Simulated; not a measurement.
**ZnS with Ca replacing Zn — gradients around a point defect**

Defect: Ca replacing Zn, neutral cell, 48 atoms; a supercell of ZnS (space group P6_3mc) built from a computed structure from the Materials Project (it need not be an observed phase), with the ions relaxed around the defect (PBE).

```cif
data_structure
_symmetry_space_group_name_H-M 'P 1'
_symmetry_Int_Tables_number 1
_cell_length_a 7.6159
_cell_length_b 7.6159
_cell_length_c 18.6787
_cell_angle_alpha 90.000
_cell_angle_beta 90.000
_cell_angle_gamma 120.000
_cell_volume 938.26
loop_
_atom_site_label
_atom_site_type_symbol
_atom_site_fract_x
_atom_site_fract_y
_atom_site_fract_z
_atom_site_occupancy
Zn1 Zn 0.16168 0.33832 0.83836 1
Zn2 Zn 0.16168 0.82335 0.83836 1
Zn3 Zn 0.67665 0.33832 0.83836 1
Zn4 Zn 0.66667 0.83333 0.83261 1
Zn5 Zn 0.33333 0.16667 0.33356 1
Zn6 Zn 0.33212 0.66606 0.33049 1
Zn7 Zn 0.83394 0.16788 0.33049 1
Zn8 Zn 0.83394 0.66606 0.33049 1
Ca9 Ca 0.33333 0.16667 0.67572 1
Zn10 Zn 0.33412 0.66706 0.66487 1
Zn11 Zn 0.83294 0.16588 0.66487 1
Zn12 Zn 0.83294 0.66706 0.66487 1
Zn13 Zn 0.16810 0.33190 0.16676 1
Zn14 Zn 0.16810 0.83619 0.16676 1
Zn15 Zn 0.66381 0.33190 0.16676 1
Zn16 Zn 0.66667 0.83333 0.16652 1
Zn17 Zn 0.99530 0.99765 0.49512 1
Zn18 Zn 0.00000 0.50000 0.49852 1
Zn19 Zn 0.50235 0.99765 0.49512 1
Zn20 Zn 0.50235 0.50470 0.49512 1
Zn21 Zn 0.99932 0.99966 0.00024 1
Zn22 Zn 0.00000 0.50000 0.00651 1
Zn23 Zn 0.50034 0.99966 0.00024 1
Zn24 Zn 0.50034 0.50068 0.00024 1
S25 S 0.16387 0.33613 0.96233 1
S26 S 0.16387 0.82775 0.96233 1
S27 S 0.67225 0.33613 0.96233 1
S28 S 0.66667 0.83333 0.95733 1
S29 S 0.33333 0.16667 0.45761 1
S30 S 0.33053 0.66527 0.45455 1
S31 S 0.83473 0.16947 0.45455 1
S32 S 0.83473 0.66527 0.45455 1
S33 S 0.33333 0.16667 0.81433 1
S34 S 0.33223 0.66612 0.79076 1
S35 S 0.83388 0.16777 0.79076 1
S36 S 0.83388 0.66612 0.79076 1
S37 S 0.16770 0.33230 0.29079 1
S38 S 0.16770 0.83540 0.29079 1
S39 S 0.66460 0.33230 0.29079 1
S40 S 0.66667 0.83333 0.29062 1
S41 S 0.97833 0.98917 0.61847 1
S42 S 0.00000 0.50000 0.62389 1
S43 S 0.51083 0.98917 0.61847 1
S44 S 0.51083 0.52167 0.61847 1
S45 S 0.99937 0.99968 0.12498 1
S46 S 0.00000 0.50000 0.12960 1
S47 S 0.50032 0.99968 0.12498 1
S48 S 0.50032 0.50063 0.12498 1
```

Atom numbers follow the list; atoms alike are taken as one site, whose name carries the number of the first.

The defect sits at fractional position (0.3333, 0.1667, 0.6757).

Computed with an electronic-structure code: DFT, PBE, plane waves and PAW, scalar-relativistic, 420 eV cutoff, Γ-centred 3×3×1 k-points, Fermi–Dirac smearing 0.01 eV.

Conventions: |V_zz| ≥ |V_yy| ≥ |V_xx|, η = (V_xx − V_yy)/V_zz, C_Q = eQV_zz/h.

Moments used: Q(43Ca) = -40.80 mb; Q(33S) = -69.40 mb; Q(67Zn) = 122.0 mb.

The last gradient column comes from a run on the pure host: its own cell of 12 atoms at the same lattice, PBE, 8×8×2 k-points, ions relaxed with PBE. Small differences can come from the two k-meshes.

Problem. What gradients do the nuclei at and around the defect feel?

Solution. The run is not spin-polarised.

| site | atoms alike | distance (Å) | V_zz (10²¹ V/m²) | η | C_Q (MHz) | V_zz (η) in the pure host |
| --- | --- | --- | --- | --- | --- | --- |
| Ca | 1 | 0.00 | -1.67 | 0.00 | 1.65 | Zn 0.053 (0.00) |
| S41 | 3 | 2.57 | -9.23 | 0.04 | 15.5 | 0.20 (0.00) |
| S33 | 1 | 2.59 | -9.82 | 0.00 | 16.5 | 0.006 (0.00) |
| Zn1 | 3 | 3.79 | -1.35 | 0.14 | -3.99 | 0.043 (0.00) |
| Zn10 | 3 | 3.81 | 1.51 | 0.84 | 4.45 | 0.053 (0.00) |
| Zn17 | 3 | 4.04 | 0.48 | 0.37 | 1.42 | -0.038 (0.00) |
| S29 | 1 | 4.07 | -0.32 | 0.00 | 0.539 | 0.081 (0.00) |
| S34 | 3 | 4.37 | 0.87 | 0.09 | -1.46 | 0.006 (0.00) |
| S42 | 1 | 4.50 | 0.32 | 0.00 | -0.537 | 0.20 (0.00) |
| S46 | 1 | 9.55 | -0.53 | 0.00 | 0.884 | 0.20 (0.00) |
| Zn16 | 1 | 10.17 | -0.17 | 0.00 | -0.513 | 0.053 (0.00) |

The nearest sites are listed, then the nearest (where missing) and the farthest of each element: 11 of 24 sites, with |V_zz| up to 0.82 on the others.

Against the pure host, among the host's own atoms, the gradient tensor moves most on S33 at 2.59 Å, by 9.83 along its most changed direction (V_zz from 0.006 to -9.82); on Zn16, the farthest listed (10.17 Å), it moves by 0.23. On S41 the largest value lies along another axis than in the host, so the two V_zz can't be compared directly. On S29, S46 and Zn16 the defect's part outweighs the host's, and V_zz turns sign along the same axis.

The impurity has 4 S at 2.57–2.59 Å.

The defect repeats with the cell of 48 atoms, so it feels its images. Zn10, S34, S42, S46 and Zn16 lie about as near to a second image as to the first, so V_zz and η there (zeros too) aren't those beside a lone defect. The relaxation keeps the site symmetry 3m of the start, so the impurity can move only along its axis; a start off the site could end lower.

The relaxation (5 steps) took 8.5 min of wall time (8.5 min of CPU time) and 2 GiB at its peak, on 1 thread of Arm Neoverse V2 (aarch64; 8 cores open to the job, memory cap 3.0 GiB, no GPU), a shared host with a load of 0.6 a core.
